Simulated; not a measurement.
**Trial inputs on NaIn**

All trials start from this input:

```yaml
crystal:
  lattice:
    - [0.0, 3.666, 3.666]
    - [3.666, 0.0, 3.666]
    - [3.666, 3.666, 0.0]
  atoms:
    - { symbol: Na, position: [0.0, 0.0, 0.0] }
    - { symbol: Na, position: [0.25, 0.25, 0.25] }
    - { symbol: In, position: [0.5, 0.5, 0.5] }
    - { symbol: In, position: [0.75, 0.75, 0.75] }
basis:
  ecutwfc: 420
kpoints:
  mp_grid: { grid: [4, 4, 4] }
hamiltonian:
  xc: pbe
scf:
  occupations: { method: gaussian, width: 0.1 }
output:
  forces: true
  stress: true
  eigenvalues: true
```

Command:

```bash
dft run input.yaml --threads 1 --pin off --max-ram 1331MiB --backend cpu --events-out ev --progress --plain --runs-dir out
```

The run converges in 7 SCF iterations on 8 irreducible k-points: pressure 1.69 GPa, no gap.

These settings were drawn at random to show what each does; none of the numbers is a converged property of the crystal. Each trial's input is given as a difference from the reference's; energies are extrapolated to zero smearing where there is one, and pressure is positive in compression. Charged cells sit in a uniform background, and their pressures hang on that convention.

Trial 1:

```diff
 basis:
-  ecutwfc: 420
+  ecutwfc: "22 Ry"
 kpoints:
-  mp_grid: { grid: [4, 4, 4] }
+  mp_grid: { kspacing: 1.1 }
 hamiltonian:
-  xc: pbe
+  xc: r2scan
 scf:
+  n_extra_bands: 3
+  mixing: { algorithm: broyden, ndim: 4, globalisation: backtrack }
+  self_checks: high
+  max_iter: 77
```

What does the program give?

The run converges in 8 SCF iterations on 3 irreducible k-points: pressure 3.43 GPa (unreliable at so low a cutoff), no gap. It warns that the cutoff lies under the recommended one, 500 eV for these potentials.

Trial 2:

```diff
 kpoints:
-  mp_grid: { grid: [4, 4, 4] }
+  mp_grid: { kspacing: 0.36 }
```

How does this run end?

The run converges in 6 SCF iterations on 10 irreducible k-points: energy 44.2 meV per atom below the reference, pressure 1.57 GPa, no gap.

Trial 3:

```diff
 hamiltonian:
-  xc: pbe
+  xc: 3
 scf:
+  max_iter: 86
+magnetization:
+  spin_polarized: true
```

How does this run end?

The program refuses the input:

```text
Error: YAML parse error: error: line 16 column 7: hamiltonian.xc: expected a functional name (`lda`, `pbe`, `pbesol`, `rpbe`, `revpbe`, `blyp`, `pbe0`, `revpbe0`, `b3lyp`, `b3lyp5`, `hse06`, `wpbeh`, `hiss`, `lc_wpbe`, `cam_b3lyp`, `hf`, `r2scan` …), a composition map {exchange, correlation, exx} …
```

Next try, with these keys changed back:

```diff
 hamiltonian:
-  xc: 3
+  xc: pbe
```

The run converges in 11 SCF iterations on 8 irreducible k-points: the reference's energy to 0.01 meV per atom, pressure 1.69 GPa, no gap, cell moment 0.00 μB. It warns that no starting moments were given; that the state wasn't tested for a lower one.

Trial 4 (strained):

```diff
 crystal:
   lattice:
-    - [0.0, 3.666, 3.666]
-    - [3.666, 0.0, 3.666]
-    - [3.666, 3.666, 0.0]
+    - [0.096148018, 3.7429962966, 3.8544867196]
+    - [3.7932609494, 0.2047982455, 3.7458364922]
+    - [3.7563507333, 3.597435853, 0.2417084616]
```

What happens?

The run converges in 7 SCF iterations on 36 irreducible k-points: energy 3.35 meV per atom above the reference, pressure 2.21 GPa, largest force 0.095 eV/Å, no gap.

Trial 5:

```diff
 kpoints:
+  band_path: { path: [[0, 0, 0], [0.5, 0, 0], [0.5, 0.5, 0.5]], npoints: 4 }
 hamiltonian:
+  hubbard: { sites: [{ species: In, l: d, u_eff: 2.5 }] }
```

How does this run end?

The run converges in 7 SCF iterations on 8 irreducible k-points: pressure 1.80 GPa, no gap. It warns that the count of filled bands differs between k-points. Under a U the state reached may not be the lowest.

Trial 6:

```diff
+total_charge: -0.5
 scf:
-  occupations: { method: gaussian, width: 0.1 }
+  occupations: { method: fermi_dirac, width: "1000 K" }
+  n_extra_bands: 8
```

What happens?

The run converges in 8 SCF iterations on 8 irreducible k-points: pressure 0.18 GPa (with the neutralising background of the charged cell), no gap.

Trial 7:

```diff
 kpoints:
-  mp_grid: { grid: [4, 4, 4] }
+  mp_grid: { grid: [2, 2, 2], shift: [0.98, 0.39, 0.23] }
 scf:
-  occupations: { method: gaussian, width: 0.1 }
+  occupations: { method: fermi_dirac, width: "1000 K" }
```

What happens?

The run converges in 7 SCF iterations on 8 irreducible k-points: energy 67.9 meV per atom below the reference, pressure 1.12 GPa, largest force 0.074 eV/Å. It warns that the mesh lowers the symmetry.

Trial 8:

```diff
 basis:
-  ecutwfc: 420
+  ecutwfc: 550
 kpoints:
-  mp_grid: { grid: [4, 4, 4] }
+  mp_grid: { grid: [1, 1, 1] }
 scf:
-  occupations: { method: gaussian, width: 0.1 }
+  occupations: { method: methfessel_paxton, width: "0.01 Ry" }
+  mixing: { ndim: 4, preconditioner: kerker }
+  initial_density: { chi_scale: 0, normalization: atom }
+  max_iter: 60
```

What happens?

The run converges in 10 SCF iterations on 1 irreducible k-point: energy 3.28 eV per atom above the reference, pressure 26.70 GPa, no gap.

Wall time of the runs with 4 atoms in the input, where recorded: PBE single point (7 runs), 2.1 to 9.4 s each; r2SCAN single point, 3.7 s; PBE+U single point, 5.4 s. They ran on one thread (processor not recorded). This isn't a like-for-like benchmark. The program was a development build.
